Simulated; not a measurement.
Cell and atoms are relaxed with the symmetry kept. Start:

```yaml
crystal:
  lattice:
    - [3.07000, 0.00000, 0.00000]
    - [0.00000, 3.07000, 0.00000]
    - [0.00000, 0.00000, 3.07000]
  atoms:
    - { symbol: Mn, position: [0.00000, 0.00000, 0.00000] }
    - { symbol: Zn, position: [0.50000, 0.50000, 0.50000] }
```

All numbers below come from DFT PBE, scalar-relativistic, plane waves, PAW.

Plane waves to 420 eV, a k mesh through Γ of 14×14×14 on the computed 2-atom cell and Gaussian smearing (0.10 eV); collinear spin from starting moments 3.7 0 μB.

Task: What does it relax to?

Result: The volume decreases by 1.07 Å³/atom to 13.40 Å³/atom, and the energy falls by 21.4 meV/atom. The cell ends with a moment of 2.87 μB (only this magnetic start was tried). Final structure:
```
CELL_PARAMETERS angstrom
2.99238 0.00000 0.00000
0.00000 2.99238 0.00000
0.00000 0.00000 2.99238
ATOMIC_POSITIONS crystal
Mn 0.00000 0.00000 0.00000
Zn 0.50000 0.50000 0.50000
```

Only parallel moments were tried here.

Timing: a run of the PBE cell relaxation behind this (2 atoms in its input) took 1.9 min of wall time on one thread of Arm Neoverse N1. The host was shared with other jobs. The program was a development build.
